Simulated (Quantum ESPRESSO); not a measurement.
LaBi: zone-centre phonons under several settings

```
CELL_PARAMETERS angstrom
0.00000 3.28250 3.28250
3.28250 0.00000 3.28250
3.28250 3.28250 0.00000
ATOMIC_POSITIONS crystal
Bi 0.50000 0.50000 0.50000
La 0.00000 0.00000 0.00000
```

All runs used Quantum ESPRESSO 7.5; k mesh 7 × 7 × 7; relaxed cell; no spin polarisation.

```tsv
level	potentials	cutoff (eV)	occupations	volume (Å³/atom)	lowest optical mode without the field (cm⁻¹)
PBE	GBRV 1.5 PBE	612	gaussian, width 0.272 eV	?	?
LDA	JTH 2.0 LDA	680	gaussian, width 0.2 eV	34.24	112
```

**Question.** What stands in the row left open?

**Answer.** Volume 36.81 Å³/atom; lowest optical mode without the field 103 cm⁻¹.

Time and hardware: of two timed runs behind this, the shorter needed 9.6 min of wall time and the longer 14 min, on one thread of Arm Neoverse V2. The hosts were shared with other jobs, which can slow a run.
